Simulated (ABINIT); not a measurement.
Here is an ABINIT 10.8.3 (patched build) calculation.

The input run.abi:

```
# Pseudopotentials
pp_dirpath "./"
pseudos "Sr.GGA_PBE-dft.xml, C.GGA_PBE-dft.xml"

# Structure
acell 8.431741389 8.431741389 8.431741389
rprim
    -0.4610494936     0.4610494936     0.7581996630
     0.4610494936    -0.4610494936     0.7581996630
     0.4610494936     0.4610494936    -0.7581996630
ntypat 2
znucl 38 6
natom 3
typat 1 2 2
chkprim 0
chksymtnons 0
tolsym 1.0e-6
xred
            0.0            0.0            0.0
   0.5880000000   0.5880000000            0.0
   0.4120000000   0.4120000000            0.0

# Plane-wave basis
ecut 419.055348 eV
pawecutdg 30.8
pawxcdev 0
pawovlp -1
ecutsm 0.5

# k points
kptopt 1
ngkpt 7 7 7
nshiftk 1
shiftk 0.0 0.0 0.0

# Exchange and correlation
ixc -116133

# Bands and occupations
nband 13
occopt 3
tsmear 0.00183747

# SCF cycle
nstep 80
tolvrs 1.0e-10

# Output
iomode 3
prteig 0
prtebands 0
prtwf 0
prtden 0

# Relaxation
ionmov 2
optcell 2
ntime 50
tolmxf 2.0e-5
dilatmx 1.08
```

Potentials or basis: unnamed-code PAW PBE default generated set, frozen core.

Launch:

```bash
$ mpirun --bind-to none -np 4 abinit run.abi > log 2>&1
```

Q: What does it give for the relaxed volume?

A: 18.44 Å³/atom.

Q: Predict the space group after relaxing (to 0.05 Å).

A: I4/mmm (No. 139).

Q: Estimate the relaxed cell.

A: a = 4.425 Å, b = 4.425 Å, c = 4.425 Å, α = 125.52°, β = 125.52°, γ = 80.67°.

Step by step:
```csv
step,energy change (eV),largest force (eV/Å),pressure (GPa),volume (Å³)
1,0.0000,6.6490,5.05,57.27
2,0.0569,5.2258,-8.22,58.15
3,-0.2078,1.2016,-3.07,57.36
4,-0.2217,0.4856,-0.83,56.86
5,-0.2244,0.1478,-1.04,56.69
6,-0.2279,0.1548,-0.81,56.08
7,-0.2293,0.1506,-0.29,55.53
8,-0.2295,0.0517,-0.04,55.37
9,-0.2295,0.0013,0.03,55.35
10,-0.2296,0.0301,0.06,55.34
11,-0.2296,0.0315,0.04,55.33
12,-0.2296,0.0116,0.01,55.33
13,-0.2296,0.0014,0.00,55.33
14,-0.2296,0.0000,0.00,55.33
```

Caveat: the atomic spheres overlap; the PAW data sets were made with another functional, which shifts forces and pressure a little.

Time and hardware: a run of the PBEsol cell relaxation behind this (3 atoms in its input) took 3.7 min of wall time on 4 MPI ranks of AMD EPYC 7R43 (Zen 3). The host was shared, so the time is rough.
